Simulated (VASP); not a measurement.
# AgI (P6_3mc) in VASP: single point with PBEsol

Aim: the single point of AgI with PBEsol.

Everything below comes from runs of VASP 6.6.1. Logs are shortened: lines on timing, memory, paths and dates and some standing lists are left out, and cuts for length are marked.

**1. The cell of the first run**

Symmetry: P6_3mc, No. 186, hexagonal system. The conventional cell has a = 4.590 Å, b = 4.590 Å, c = 7.520 Å, α = 90.00°, β = 90.00°, γ = 120.00°. Within 3.7 Å of Ag (site symmetry 3m) lie 4 I at 2.78 to 2.82 Å. Within 3.7 Å of I (site symmetry 3m) lie 4 Ag at 2.78 to 2.82 Å.

**2. Single point, PBEsol**

The input, INCAR:

```
ALGO = Normal
EDIFF = 1E-7
ENCUT = 520
GGA = PS
ISIF = 2
ISMEAR = 0
LASPH = True
LCHARG = False
LREAL = False
LWAVE = False
NBANDS = 26
NELM = 80
PREC = Accurate
SIGMA = 0.1
```

The input, KPOINTS:

```
k-points
0
Gamma
  6 6 4
```

The input, POSCAR:

```
AgI
1.0
    4.5900000000      0.0000000000      0.0000000000
   -2.2950000000      3.9750566034      0.0000000000
    0.0000000000      0.0000000000      7.5200000000
Ag I
2 2
Direct
    0.6666666667      0.3333333333      0.6300000000
    0.3333333333      0.6666666667      0.1300000000
    0.6666666667      0.3333333333      0.0000000000
    0.3333333333      0.6666666667      0.5000000000
```

Potentials or basis: VASP PAW PBE potentials, release 64 (Ag, I).

Command:

```console
$ cat potpaw_PBE.64/Ag/POTCAR potpaw_PBE.64/I/POTCAR > POTCAR
$ mpirun -np 1 vasp_std > vasp.out
```

OUTCAR:

```text
EDIFF = 1E-7
   ENCUT = 520
   GGA = PS
   ISIF = 2
   ISMEAR = 0
   LASPH = True
   LREAL = False
   NELM = 80
   PREC = Accurate

 ion  position               nearest neighbor table
   1  0.667  0.333  0.630-   3 2.78   4 2.82   4 2.82   4 2.82
   2  0.333  0.667  0.130-   4 2.78   3 2.82   3 2.82   3 2.82
   3  0.667  0.333  0.000-   1 2.78   2 2.82   2 2.82   2 2.82
   4  0.333  0.667  0.500-   2 2.78   1 2.82   1 2.82   1 2.82

  LATTYP: Found a hexagonal cell.
 ALAT       =     4.5900000000
 C/A-ratio  =     1.6383442266

  Lattice vectors:

 A1 = (   4.5900000000,   0.0000000000,   0.0000000000)
 A2 = (  -2.2950000000,   3.9750566034,   0.0000000000)
 A3 = (   0.0000000000,   0.0000000000,   7.5200000000)

Analysis of symmetry for initial positions (statically):
=====================================================================
 Subroutine PRICEL returns:
 Original cell was already a primitive cell.

 Routine SETGRP: Setting up the symmetry group for a
 hexagonal supercell.

 Subroutine GETGRP returns: Found 12 space group operations
 (whereof  6 operations were pure point group operations)
 out of a pool of 24 trial point group operations.

The static configuration has the point symmetry C_3v.
 The point group associated with its full space group is C_6v.

Analysis of symmetry for dynamics (positions and initial velocities):
=====================================================================
 Subroutine PRICEL returns:
 Original cell was already a primitive cell.

 Routine SETGRP: Setting up the symmetry group for a
 hexagonal supercell.

 Subroutine GETGRP returns: Found 12 space group operations
 (whereof  6 operations were pure point group operations)
 out of a pool of 24 trial point group operations.

The dynamic configuration has the point symmetry C_3v.
 The point group associated with its full space group is C_6v.

 Subroutine INISYM returns: Found 12 space group operations
 (whereof  6 operations are pure point group operations),
 and found     1 'primitive' translations

----------------------------------------------------------------------------------------

                                     Primitive cell

  volume of cell :     137.2062
[... 84 lines left out ...]
   LNONCOLLINEAR =      F non collinear calculations
   LSORBIT =      F    spin-orbit coupling
   LASPH  =      T    aspherical Exc in radial PAW
   ENCUT  =  520.0 eV  38.22 Ry    6.18 a.u.   8.53  8.53 13.98*2*pi/ulx,y,z
   NELM   =     80;   NELMIN=  2; NELMDL= -5     # of ELM steps
   EDIFF  = 0.1E-06   stopping-criterion for ELM
   LREAL  =      F    real-space projection
   EDIFFG = 0.1E-05   stopping-criterion for IOM
   NSW    =      0    number of steps for IOM
   IBRION =     -1    ionic relax: 0-MD 1-quasi-New 2-CG
   NFREE  =      0    steps in history (QN), initial steepest desc. (CG)
   ISIF   =      2    stress and relaxation
   ISYM   =      2    0-nonsym 1-usesym 2-fastsym
   POTIM  = 0.5000    time-step for ionic-motion
   TEBEG  =    0.0;   TEEND  =   0.0 temperature during run
   PSTRESS=    0.0 pullay stress
   NELECT =      36.0000    total number of electrons
   NUPDOWN=      -1.0000    fix difference up-down
   EMIN   =  10.00;   EMAX   =-10.00  energy-range for DOS
   EFERMI =   0.00;   METHOD = LEGACY
   ISMEAR =     0;   SIGMA  =   0.10  broadening in eV -4-tet -1-fermi 0-gaus
   EFERMI_NEDOS =   21; number of points for ismear=-14 and -15
   IALGO  =     38    algorithm
   IMIX   =      4    mixing-type and parameters
     AMIX     =   0.40;   BMIX     =  1.00
     AMIX_MAG =   1.60;   BMIX_MAG =  1.00
  volume/ion in A,a.u.               =      34.30       231.48
  Fermi-wavevector in a.u.,A,eV,Ry     =   1.048056  1.980538 14.944923  1.098421
  Thomas-Fermi vector in A             =   2.182962
   LORBIT       =      0    0 simple, 1 ext, 2 COOP (PROOUT), +10 PAW based schemes
   GGA     = PS    functional components
   LHFCALC =     F    Hartree Fock is set to
   AEXX    =    0.0000 exact exchange contribution
   IVDW    =     0    specifies the selected vdW correction
   LEPSILON=     F    determine dielectric tensor
   LRPA    =     F    only Hartree local field effects (RPA)
 non-spin polarized calculation
 Gauss-broadening in eV      SIGMA  =   0.10
  energy-cutoff  :      520.00
  volume of cell :      137.21
 maximum number of plane-waves:      3730
 NGX is ok and might be reduce to    36
   NGX = 17   NGY = 17   NGZ = 27

 number of electron      36.0000011 magnetization

 Free energy of the ion-electron system (eV)
  ---------------------------------------------------
  ext. energy  EPLUGINS =         0.00000000
  ---------------------------------------------------
  free energy    TOTEN  =       -10.89859444 eV

  energy without entropy =      -10.89859444  energy(sigma->0) =      -10.89859444

 E-fermi :   3.3992     XC(G=0):  -8.6225

 val. band max:        2.9788081065   @ k =   0.0000   0.0000   0.0000
 cond. band min:       4.2192085609   @ k =   0.0000   0.0000   0.0000
 fundamental gap:      1.2404004545
 Fermi energy:         3.3992045634

 k-point     1 :       0.0000    0.0000    0.0000
  band No.  band energies     occupation
      1      -9.8524      2.00000
      2      -9.5553      2.00000
      3      -1.2729      2.00000
      4      -1.2364      2.00000
      5      -1.1953      2.00000
      6      -1.1953      2.00000
[... 598 lines left out ...]
     25      11.0641      0.00000
     26      11.0641      0.00000

------------------------ aborting loop because EDIFF is reached ----------------------------------------

  FORCE on cell =-STRESS in cart. coord.  units (eV):
  Direction    XX          YY          ZZ          XY          YZ          ZX
  --------------------------------------------------------------------------------------
  -------------------------------------------------------------------------------------
  Total       -0.7732193     -0.7732193     -0.3859037      0.0000000      0.0000000      0.0000000
  in kB       -9.0289957     -9.0289957     -4.5062538      0.0000000      0.0000000      0.0000000
  external PRESSURE =      -7.5214151 kB  Pullay stress =       0.0000000 kB

 VOLUME and BASIS-vectors are now :
 -----------------------------------------------------------------------------
  energy-cutoff  :      520.00
  volume of cell :      137.21
      direct lattice vectors                 reciprocal lattice vectors
     4.590000000  0.000000000  0.000000000     0.217864924  0.125784372  0.000000000
    -2.295000000  3.975056603  0.000000000     0.000000000  0.251568745  0.000000000
     0.000000000  0.000000000  7.520000000     0.000000000  0.000000000  0.132978723

 POSITION                                       TOTAL-FORCE (eV/Angst)
 -----------------------------------------------------------------------------------
      2.29500      1.32502      4.73760         0.000000     -0.000000     -0.078070
     -0.00000      2.65004      0.97760        -0.000000      0.000000     -0.078070
      2.29500      1.32502      0.00000        -0.000000      0.000000      0.078070
     -0.00000      2.65004      3.76000        -0.000000     -0.000000      0.078070
 -----------------------------------------------------------------------------------
    total drift:                               -0.000000      0.000000      0.000463

  FREE ENERGIE OF THE ION-ELECTRON SYSTEM (eV)
  ---------------------------------------------------
  free  energy   TOTEN  =       -10.8985944449 eV

  energy  without entropy=      -10.8985944449  energy(sigma->0) =      -10.89859444
```

OSZICAR:

```text
N       E                     dE             d eps       ncg     rms          rms(c)
DAV:   1     0.203284232657E+03    0.20328E+03   -0.15767E+04  1092   0.120E+03
DAV:   2    -0.505327783493E+00   -0.20379E+03   -0.19593E+03  1222   0.238E+02
DAV:   3    -0.109506660342E+02   -0.10445E+02   -0.10381E+02  1314   0.525E+01
DAV:   4    -0.111456759483E+02   -0.19501E+00   -0.19492E+00  1356   0.701E+00
DAV:   5    -0.111472687584E+02   -0.15928E-02   -0.15928E-02  1296   0.706E-01    0.738E+00
DAV:   6    -0.109002264255E+02    0.24704E+00   -0.94169E-01  1120   0.102E+01    0.546E+00
DAV:   7    -0.109003821410E+02   -0.15572E-03   -0.14940E-01  1148   0.174E+00    0.234E+00
DAV:   8    -0.108983938028E+02    0.19883E-02   -0.84070E-03  1164   0.830E-01    0.356E-01
DAV:   9    -0.108984684356E+02   -0.74633E-04   -0.19954E-03  1218   0.444E-01    0.576E-02
DAV:  10    -0.108985385880E+02   -0.70152E-04   -0.88438E-05  1200   0.766E-02    0.307E-02
DAV:  11    -0.108985943554E+02   -0.55767E-04   -0.81571E-05  1130   0.584E-02    0.207E-02
DAV:  12    -0.108985927419E+02    0.16135E-05   -0.99344E-06  1302   0.360E-02    0.852E-03
DAV:  13    -0.108985947302E+02   -0.19883E-05   -0.54896E-06  1112   0.933E-03    0.863E-03
DAV:  14    -0.108985944037E+02    0.32649E-06   -0.47576E-07  1240   0.453E-03    0.360E-03
DAV:  15    -0.108985944449E+02   -0.41231E-07   -0.75651E-08   778   0.147E-03
   1 F= -.10898594E+02 E0= -.10898594E+02  d E =-.168705E-10
```

stdout:

```text
POSCAR found type information on POSCAR AgI
 POSCAR found :  2 types and       4 ions
 scaLAPACK will be used
 -----------------------------------------------------------------------------
|                                                                             |
|                                                                             |
|     You enforced a specific xc type in the INCAR file but a different       |
|     I HOPE YOU KNOW WHAT YOU ARE DOING!                                     |
|                                                                             |
 -----------------------------------------------------------------------------

 LDA part: xc-table for (Slater+PW92), standard interpolation
 POSCAR, INCAR and KPOINTS ok, starting setup
 FFT: planning ... GRIDC
 FFT: planning ... GRID_SOFT
 FFT: planning ... GRID
 WAVECAR not read
 entering main loop
```

It took 2.3 min on 1 thread of Intel Xeon 8259CL, shared host; peak memory 0.28 GiB.

Results:

```
Free energy            : -10.8986 eV
Pressure               : -0.8 GPa
Largest force          : 0.078 eV/Å
Band gap on the k mesh : 1.24 eV
```

Forces on the atoms (eV/Å):
```
Ag   0.000  0.000 -0.078
Ag   0.000  0.000 -0.078
I    0.000  0.000  0.078
I    0.000  0.000  0.078
```

Caveat: the PAW data sets were made with another functional, which shifts forces and pressure a little; spin-orbit coupling is left out, which moves the levels of the heavy elements.
